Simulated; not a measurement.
A first try at a run that restarts from a saved state of CaCd, space group Pm-3m, using the Python package of the program (0.2.0).

Run as a notebook:

```python
import dft as az
import numpy as np
```

```python
vectors = np.array([
    [3.80926031, 0.0, 0.0],
    [0.0, 3.80926031, 0.0],
    [0.0, 0.0, 3.80926031],
])
cacd = (
    az.Lattice.of(vectors)
    .atom("Ca", (0.0, 0.0, 0.0))
    .atom("Cd", (0.5, 0.5, 0.5))
)
```

```python
job = (
    cacd.calculation()
    .occupations(az.OccupationsMethod.FERMI_DIRAC, width=0.1)
    .basis(16 * az.Ha)
    .scf(tolerance=1e-08)
    .functional("PBEsol")
)
coarse = job.kpoints(*(3, 3, 3)).checkpoint(write="cacd.run").report
warm = job.kpoints(*(6, 6, 6)).checkpoint(read="cacd.run").run(threads=1).report
cold = job.kpoints(*(6, 6, 6)).run(threads=1).report
for label, rep in (("coarse", coarse), ("fine, from the saved density", warm), ("fine, fresh start", cold)):
    print(f"{label:30s} F = {rep['free_energy_ev']:.5f} eV  iterations {rep['n_iterations']}")
```

    Traceback (most recent call last):
      File "<cell 3>", line 8, in <module>
        coarse = job.kpoints(*(3, 3, 3)).checkpoint(write="cacd.run").report
                 ^^^^^^^^^^^^^^^^^^^^^^^^^^^^^^^^^^^^^^^^^^^^^^^^^^^^^^^^^^^
    AttributeError: 'Calculation' object has no attribute 'report'

Why does it end like this?

The fault: the calculation is never run. The change:

```diff
--- before
+++ after
@@
 )
-coarse = job.kpoints(*(3, 3, 3)).checkpoint(write="cacd.run").report
+coarse = job.kpoints(*(3, 3, 3)).checkpoint(write="cacd.run").run(threads=1).report
 warm = job.kpoints(*(6, 6, 6)).checkpoint(read="cacd.run").run(threads=1).report
```

The cells in order, each with its output:

(earlier cells as before)

```python
job = (
    cacd.calculation()
    .occupations(az.OccupationsMethod.FERMI_DIRAC, width=0.1)
    .basis(16 * az.Ha)
    .scf(tolerance=1e-08)
    .functional("PBEsol")
)
coarse = job.kpoints(*(3, 3, 3)).checkpoint(write="cacd.run").run(threads=1).report
warm = job.kpoints(*(6, 6, 6)).checkpoint(read="cacd.run").run(threads=1).report
cold = job.kpoints(*(6, 6, 6)).run(threads=1).report
for label, rep in (("coarse", coarse), ("fine, from the saved density", warm), ("fine, fresh start", cold)):
    print(f"{label:30s} F = {rep['free_energy_ev']:.5f} eV  iterations {rep['n_iterations']}")
```

    coarse                         F = -9978.04400 eV  iterations 6
    fine, from the saved density   F = -9978.51063 eV  iterations 7
    fine, fresh start              F = -9978.51063 eV  iterations 6

Notes:
- Total energies depend on the potentials; only differences at equal settings carry meaning. A total without «per atom» is that of the cell as typed.
- This cell is a computed structure, which may not be the phase found in nature.
- Run time: 2.7 s on 1 thread of Arm Neoverse V2 (shared host), peak memory 0.36 GiB.

(Lines on the test bed's own set-up are left out of the output.)
